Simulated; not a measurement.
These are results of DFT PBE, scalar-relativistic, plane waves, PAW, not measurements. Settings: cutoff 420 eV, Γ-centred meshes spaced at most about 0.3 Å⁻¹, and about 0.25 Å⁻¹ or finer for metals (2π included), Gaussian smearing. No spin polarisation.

Each guess is relaxed in cell and atoms at zero pressure, on a coarse mesh first where it starts far from rest and then on a converged one. The steps can't lower the symmetry of the start, but it can rise. Energies are static (0 K, no zero-point motion).

Two unrelaxed guesses for HfC:

Guess 1.

Space group F-43m (No. 216). a = 5.418 Å, b = 5.418 Å, c = 5.418 Å, α = 90.00°, β = 90.00°, γ = 90.00°
| atom | site | symmetry | x | y | z |
| --- | --- | --- | --- | --- | --- |
| Hf | 4c | -43m | 0.2500 | 0.2500 | 0.2500 |
| C | 4a | -43m | 0.0000 | 0.0000 | 0.0000 |

Guess 2.

Space group P4/mmm (No. 123). a = 3.237 Å, b = 3.237 Å, c = 3.142 Å, α = 90.00°, β = 90.00°, γ = 90.00°
```json
{"atom": "Hf", "site": "1b", "symmetry": "4/mmm", "x": "0.0000", "y": "0.0000", "z": "0.5000"}
{"atom": "C", "site": "1d", "symmetry": "4/mmm", "x": "0.5000", "y": "0.5000", "z": "0.5000"}
```

Question: Do they relax into the same structure? If not, which is lower?

Answer: No. Guess 1 ends lower, by 0.70 eV/atom. Guess 1: F-43m at 19.9 Å³/atom → F-43m (zinc blende type) at 16.0 Å³/atom; Guess 2: P4/mmm at 16.5 Å³/atom → P4/mmm at 19.4 Å³/atom. Counting C atoms around Hf (those within 1.25 times the shortest such distance or 1.15 times the sum of covalent radii), the end of guess 1 and the end of guess 2 both have Hf 4. End of guess 1. Conventional cell: a = 5.045 Å. Hf has 4 C at 2.18 Å; C is surrounded by 4 Hf at 2.18 Å. End of guess 2. Conventional cell: a = 3.146 Å, c = 3.918 Å. Hf has 4 C at 2.22 Å and 4 Hf at 3.15 Å; C is surrounded by 4 Hf at 2.22 Å.

Ends held by symmetry can be saddle points. Neither end is the lowest form computed: that has the rock salt type, space group Fm-3m (No. 225), is reached from a cell as deposited in COD and lies 0.64 eV/atom below the better end. Spin–orbit coupling, which can matter for Hf, is left out. Some structure types and database cells were kept out of the candidates from the start, so a known form may be missing.
